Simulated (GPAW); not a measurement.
# GeSe (Pnma) in GPAW: a series of runs, part 2 of 2

GPAW 26.7.0.

## 3. Band structure, LDA, spin-orbit coupling, no magnetisation

run.py reads:

```python
import numpy as np
from ase.dft.bandgap import bandgap
from ase.io import read, write
from ase.units import GPa
from gpaw import GPAW, PW
from gpaw.spinorbit import soc_eigenstates

atoms = read('GeSe.xyz')

calc = GPAW(mode=PW(600),
            xc='LDA',
            kpts={'size': (3, 7, 6), 'gamma': True},
            occupations={'name': 'fermi-dirac', 'width': 0.05},
            nbands=37,
            convergence={'density': 1e-05, 'energy': 1e-05},
            maxiter=150,
            txt='gpaw.txt')
atoms.calc = calc
energy = atoms.get_potential_energy()
forces = atoms.get_forces()
stress = atoms.get_stress()
calc.write('gs.gpw')
write('result.traj', atoms)
print(f'Energy: {energy:.6f} eV')
print('Forces (eV/A):')
print(forces.round(4))
print('Stress (GPa):', (stress / GPa).round(3))
print('Fermi level:', round(calc.get_fermi_level(), 4), 'eV')
print(f'Gap: {bandgap(calc)[0]:.4f} eV, direct: {bandgap(calc, direct=True)[0]:.4f} eV')

path = atoms.cell.bandpath('GXSYGZURTZ,YT,UX,SR', npoints=100, eps=1e-4)
bs_calc = calc.fixed_density(kpts=path, symmetry='off', nbands=66,
                             convergence={'bands': 'CBM+6.0', 'eigenstates': 1e-6}, txt='bands.txt')
bs = bs_calc.band_structure()
bs.write('bs.json')
print(f'Gap on the path: {bandgap(bs_calc)[0]:.4f} eV')

soc = soc_eigenstates(bs_calc, theta=90, phi=0)
np.savetxt('soc_bands.dat', soc.eigenvalues(), fmt='%.4f')
mesh = soc_eigenstates('gs.gpw', theta=90, phi=0)
np.savetxt('soc_mesh.dat', mesh.eigenvalues(), fmt='%.4f')
print('Fermi level with spin-orbit coupling:', round(mesh.fermi_level, 4), 'eV')
```

GeSe.xyz reads:

```xyz
8
Lattice="10.7900000000 0.0000000000 0.0000000000 0.0000000000 3.8200000000 0.0000000000 0.0000000000 0.0000000000 4.3800000000" Properties=species:S:1:pos:R:3 pbc="T T T"
Se     1.5969200000      0.9550000000      2.2031400000
Se     6.9919200000      0.9550000000      4.3668600000
Se     3.7980800000      2.8650000000      0.0131400000
Se     9.1930800000      2.8650000000      2.1768600000
Ge     9.4844100000      0.9550000000      0.4642800000
Ge     4.0894100000      0.9550000000      1.7257200000
Ge     6.7005900000      2.8650000000      2.6542800000
Ge     1.3055900000      2.8650000000      3.9157200000
```

Potentials or basis: the program's PAW data sets (release 1.2.1) made for this functional, pw.

Launch:

```
$ OMP_NUM_THREADS=1 python run.py
```

gpaw.txt:

```text
__  _  _
 | _ |_)|_||  |
 |__||  | ||/\| - 26.7.0

Input parameters:
  mode=PW(ecut=600.0),
  convergence={'density': 1e-05, 'energy': 1e-05},
  kpts=MonkhorstPack(size=(3, 7, 6), gamma=True),
  maxiter=150,
  nbands=37,
  occupations=Occupations(name='fermi-dirac', width=0.05),
  xc=XC(name='LDA')

Diagonalizing LCAO Hamiltonian
Converting LCAO to pw mode
   .--------------------------.
  /|  Ge                      |
 * |               Se         |
 | |                      Se  |
 | | Se                       |
 | .--------Ge----------------.
 |/                      Ge  /
 *--------------------------*

Atoms  # Å, Bohr magnetons
|   | symbol |        x |        y |        z |    initial magnetic moments |
|---|--------|----------|----------|----------|-----------------------------|
| 0 |     Se | 1.596920 | 0.955000 | 2.203140 | ( 0.0000,  0.0000,  0.0000) |
| 1 |     Se | 6.991920 | 0.955000 | 4.366860 | ( 0.0000,  0.0000,  0.0000) |
| 2 |     Se | 3.798080 | 2.865000 | 0.013140 | ( 0.0000,  0.0000,  0.0000) |
| 3 |     Se | 9.193080 | 2.865000 | 2.176860 | ( 0.0000,  0.0000,  0.0000) |
| 4 |     Ge | 9.484410 | 0.955000 | 0.464280 | ( 0.0000,  0.0000,  0.0000) |
| 5 |     Ge | 4.089410 | 0.955000 | 1.725720 | ( 0.0000,  0.0000,  0.0000) |
| 6 |     Ge | 6.700590 | 2.865000 | 2.654280 | ( 0.0000,  0.0000,  0.0000) |
| 7 |     Ge | 1.305590 | 2.865000 | 3.915720 | ( 0.0000,  0.0000,  0.0000) |

Unit cell  # Å
| periodic |         x |        y |        z |   lengths |    angles |
|----------|-----------|----------|----------|-----------|-----------|
|      yes | 10.790000 | 0.000000 | 0.000000 | 10.790000 | 90.000000 |
|      yes |  0.000000 | 3.820000 | 0.000000 |  3.820000 | 90.000000 |
|      yes |  0.000000 | 0.000000 | 4.380000 |  4.380000 | 90.000000 |

Number of symmetries: 2
Symmetry operations  # r_c * U_cc + t_c -> r_c
|   | kind |            matrix            |
|---|------|------------------------------|
| 0 |  E   |  1, 0, 0,  0, 1, 0,  0, 0, 1 |
| 1 |  i   | -1, 0, 0,  0,-1, 0,  0, 0,-1 |

BZ-sampling:
  Number of BZ points: 126
  Number of IBZ points: 64

  Monkhorst-Pack size: [3, 7, 6]
  Monkhorst-Pack shift: [0.0, 0.0, 0.08333333333333333]

K-points  # in reciprocal-cell coordinates
|     |                                coordinates |     weight |
|-----|--------------------------------------------|------------|
|   0 | (  0.00000000,   0.00000000,   0.00000000) | 0.00793651 |
|   1 | (  0.00000000,   0.00000000,   0.16666667) | 0.01587302 |
|   2 | (  0.00000000,   0.00000000,   0.33333333) | 0.01587302 |
|   3 | (  0.00000000,   0.00000000,   0.50000000) | 0.00793651 |
|   4 | (  0.00000000,   0.14285714,  -0.33333333) | 0.01587302 |
|   5 | (  0.00000000,   0.14285714,  -0.16666667) | 0.01587302 |
|   6 | (  0.00000000,   0.14285714,   0.00000000) | 0.01587302 |
|   7 | (  0.00000000,   0.14285714,   0.16666667) | 0.01587302 |
|   8 | (  0.00000000,   0.14285714,   0.33333333) | 0.01587302 |
|   9 | (  0.00000000,   0.14285714,   0.50000000) | 0.01587302 |
| ... |                                            |            |
|  63 | (  0.33333333,   0.42857143,   0.50000000) | 0.01587302 |

Plane wave coefficients: 6065
Cutoff: 600.0 eV

Spin-components: 1 (collinear spins)
Bands:           37
Projectors:      40
Spin-degeneracy: 2
Datatype:        complex128

Parallelization:
  kpt:    1
  domain: 1
  band:   1

Density:
  Valence electrons: 40.0
  Components: 1
  Grid points: [63 24 25]
  Charge: 0.0  # |e|

Potential:
  Grid points: [63 24 25]

species:
  Se:
    name:    Selenium
    Z:       34.0
    valence: 6
    core:    28
    charge:  0.0  # [|e|]
    compensation charges:
      type: gauss
      rc: 0.27  # [Å]
      lmax: 2
    cutoffs:
      filter: 1.77  # [Å]
      core: 2.67  # [Å]
    projectors
    | kind |    occ | energy [eV] | rcut [Å] |
    |------|--------|-------------|----------|
    |   4s |  2.000 |     -17.472 |    0.847 |
    |   4p |  4.000 |      -6.656 |    1.005 |
    |    s |        |       9.739 |    0.847 |
    |    p |        |      20.555 |    1.005 |
    |    d |        |       0.000 |    0.847 |

    Using partial waves for Se as LCAO basis

  Ge:
    name:    Germanium
    Z:       32.0
    valence: 4
    core:    28
    charge:  0.0  # [|e|]
    compensation charges:
      type: gauss
      rc: 0.32  # [Å]
      lmax: 2
    cutoffs:
      filter: 1.77  # [Å]
      core: 3.42  # [Å]
    projectors
    | kind |    occ | energy [eV] | rcut [Å] |
    |------|--------|-------------|----------|
    |   4s |  2.000 |     -11.940 |    1.005 |
    |   4p |  2.000 |      -4.047 |    1.005 |
    |    s |        |      15.272 |    1.005 |
    |    p |        |      23.164 |    1.005 |
    |    d |        |       0.000 |    1.005 |

    Using partial waves for Ge as LCAO basis

Reference energy: -492139.965419  # eV

eigensolver:
  PPCG
  Converge bands: occupied
  niter=2

density mixing:
  MSR1-Mixer
  Pratt-step length: 0.05
  Maximum mixing coefficient: 0.75
  Old densities: 10
  SVD Regularization: 0.005
  Good broyden scale: 1.0
  Trust region scale: 1.0
  Backstep threshold: 4.0
  History deletion threshold: 6.0
  Fourier metric: weight=20.0, sigma=0.015

occupation numbers:
  Fermi-Dirac:
    width: 0.0500  # eV

poisson solver:
  ecut: 4800.0  # eV

xc functional:
  name: None

convergence criteria:
- Maximum integral of absolute [dens]ity change: 1e-05 electrons / valence electron
- Maximum [total energy] change in last 3 cyles: 1e-05 eV / valence electron
- Maximum integral of absolute [eigenst]ate change: 4e-08 eV^2 / valence electron
maximum number of iterations: 150

SCF iterations
|iter     | |      energy | eigst |  dens |
|---------|-|-------------|-------|-------|
|iter:   1| |  -39.429163 | +0.03 |       |
|iter:   2| |  -39.465889 | -2.11 | -1.12 |
|iter:   3| |  -39.200469 | -2.56 | -1.16 |
|iter:   4| |  -39.166127 | -2.99 | -1.64 |
|iter:   5| |  -39.162864 | -3.84 | -2.14 |
|iter:   6| |  -39.160248 | -4.54 | -2.45 |
|iter:   7| |  -39.159688 | -5.30 | -2.73 |
|iter:   8| |  -39.159686 | -6.34 | -3.40 |
|iter:   9| |  -39.159686c| -7.53c| -3.99 |
|iter:  10| |  -39.159686c| -7.73c| -4.63 |
|iter:  11| |  -39.159686c| -8.31c| -5.36c|

Converged in 11 steps
Energy contributions relative to reference atoms: (reference = -492139.965419)

Energy contributions:
  Kinetic:          59.182479
  Coulomb:         -58.457867
  Zero:              0.012142
  External:          0.000000
  Xc:              -39.896404
  Entropy:          -0.000071
  Spinorbit:         0.000000
  ----------------------------
  Free energy:     -39.159721
  Extrapolated:    -39.159686

dipole moment: (0.001517, 0.000537, 0.000616)  # |e|*Ang

Fermi level: 6.114
Eigenvalues  # (at kpt = [0.000, 0.000, 0.000])
| band index |      eig [eV] | occ [0-2] |
|------------|---------------|-----------|
|          0 |        -8.857 |     2.000 |
|        ... |               |           |
|         12 |         2.403 |     2.000 |
|         13 |         2.867 |     2.000 |
|         14 |         3.772 |     2.000 |
|         15 |         3.951 |     2.000 |
|         16 |         4.493 |     2.000 |
|         17 |         4.704 |     2.000 |
|         18 |         4.989 |     2.000 |
|         19 |         5.713 |     1.999 |
|         20 |         6.385 |     0.009 |
|         21 |         8.412 |     0.000 |
|         22 |         8.477 |     0.000 |
|         23 |         8.487 |     0.000 |
|         24 |         8.817 |     0.000 |
|         25 |         9.233 |     0.000 |
|         26 |         9.247 |     0.000 |
|         27 |        10.026 |     0.000 |
|        ... |               |           |
|         36 |        13.538 |     0.000 |

Gap: 0.571 eV
Transition (v -> c):
  (s=0, k=2, n=19, [0.00, 0.00, 0.33]) -> (s=0, k=0, n=20, [0.00, 0.00, 0.00])
Direct/indirect transitions are different
Direct gap: 0.672 eV
Transition at: (s=0, k=0, n=19, [0.00, 0.00, 0.00])

Forces  # eV/Ang
|        x |        y |        z |
|----------|----------|----------|
| -0.15604 | -0.00001 |  0.06663 |  # Se   0
| -0.15609 | -0.00000 | -0.06663 |  # Se   1
|  0.15609 |  0.00000 |  0.06663 |  # Se   2
|  0.15604 |  0.00001 | -0.06663 |  # Se   3
|  0.05660 | -0.00000 |  0.08317 |  # Ge   4
|  0.05659 |  0.00000 | -0.08314 |  # Ge   5
| -0.05659 | -0.00000 |  0.08314 |  # Ge   6
| -0.05660 |  0.00000 | -0.08317 |  # Ge   7

Stress tensor  # eV/Ang^3
|         x |         y |        z |
|-----------|-----------|----------|
|  0.006592 | -0.000000 | 0.000000 |
| -0.000000 |  0.010804 | 0.000000 |
|  0.000000 |  0.000000 | 0.014681 |

# Writing to gs.gpw (mode='')
```

Results:

* Free energy: -39.1597 eV
* Pressure: -1.7 GPa
* Largest force: 0.170 eV/Å
* Band gap on the k mesh: 0.54 eV, indirect (least direct gap 0.65 eV)
* Band gap along the path: 0.54 eV, indirect (least direct gap 0.65 eV)

Forces in eV/Å, atoms in the order of the input:
```
Se  -0.156  0.000  0.067
Se  -0.156  0.000 -0.067
Se   0.156  0.000  0.067
Se   0.156  0.000 -0.067
Ge   0.057  0.000  0.083
Ge   0.057  0.000 -0.083
Ge  -0.057  0.000  0.083
Ge  -0.057  0.000 -0.083
```

Stress tensor (GPa, compression positive):
```
-1.06  0.00  0.00
 0.00 -1.73  0.00
 0.00  0.00 -2.35
```

Levels at the corners of the path, in eV from the valence-band top:
| point | band 38 | band 39 | band 40 | band 41 | band 42 | band 43 |
| --- | --- | --- | --- | --- | --- | --- |
| Γ | -0.83 | -0.10 | -0.10 | 0.54 | 0.54 | 2.56 |
| X | -1.25 | -1.25 | -1.25 | 1.04 | 1.04 | 1.04 |
| S | -1.58 | -1.58 | -1.58 | 2.86 | 2.86 | 2.86 |
| Y | -0.44 | -0.44 | -0.44 | 1.23 | 1.23 | 1.23 |
| Γ | -0.83 | -0.10 | -0.10 | 0.54 | 0.54 | 2.56 |
| Z | -0.41 | -0.41 | -0.41 | 2.25 | 2.25 | 2.25 |
| U | -1.62 | -1.62 | -1.62 | 1.35 | 1.35 | 1.35 |
| R | -1.48 | -1.48 | -1.48 | 2.44 | 2.44 | 2.44 |
| T | -0.55 | -0.55 | -0.55 | 1.29 | 1.29 | 1.29 |
| Z | -0.41 | -0.41 | -0.41 | 2.25 | 2.25 | 2.25 |
| Y | -0.44 | -0.44 | -0.44 | 1.23 | 1.23 | 1.23 |
| T | -0.55 | -0.55 | -0.55 | 1.29 | 1.29 | 1.29 |
| U | -1.62 | -1.62 | -1.62 | 1.35 | 1.35 | 1.35 |
| X | -1.25 | -1.25 | -1.25 | 1.04 | 1.04 | 1.04 |
| S | -1.58 | -1.58 | -1.58 | 2.86 | 2.86 | 2.86 |
| R | -1.48 | -1.48 | -1.48 | 2.44 | 2.44 | 2.44 |

Caveat: spin-orbit coupling was added after a scalar SCF, so levels and gaps hold it while energy, forces, pressure and moments don't; this program's spin-orbit splittings come out too wide for heavy elements.
